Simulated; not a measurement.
**CsBr: energy along a strain**

CsBr, Pm-3m, a = 4.286 Å (as given, not relaxed at this level: -1.7 GPa). The program: LDA, PAW, 420 eV, Γ-centred 6×6×6 mesh on 2 atoms, Gaussian smearing 0.05 eV; no spin polarisation. Cell vectors (Å): 4.286 0.000 0.000; 0.000 4.286 0.000; 0.000 0.000 4.286. The cell is strained by x per cent times the pattern (1 -1 0 0 0 0) in the order xx yy zz yz xz xy (engineering shears), with fractional coordinates held. y is the free energy over the start, V0 = 39.366 Å³/atom. Symmetry makes y even in x. Points with a strain past 8.5 % were computed too (2) and aren't used here.

| x (%) | y (meV/atom) |
| --- | --- |
| -5.00 | 12.69 |
| 0.00 | 0.00 |
| 1.25 | 0.78 |
| 2.50 | 3.14 |
| 3.75 | 7.09 |
| 6.25 | 20.00 |
| 7.50 | ? |

Fit y = c2 x² + c4 x⁴ to the other rows, get the stiffness along the pattern, and predict the missing energy.

Least squares on the rows shown. y = 0.49989 x² + 0.00030980 x⁴. The clamped-ion stiffness p·C·p = 2 × 4.999 eV × 160.2 / 39.366 Å³ = 41 GPa (second derivative at the start, which stands under stress). At x = 7.50 the fit asked for gives 29.10 meV/atom. The run gave 29.11 meV/atom, so the fit is 0.01 meV/atom too low, a small miss on the scale of the series.

Cost: 9 of the runs behind this (LDA single point; inputs of 2 atoms) took 1.4 to 4.9 s of wall time each (median 3.6 s), on one thread (processor not recorded). The program was a development build.
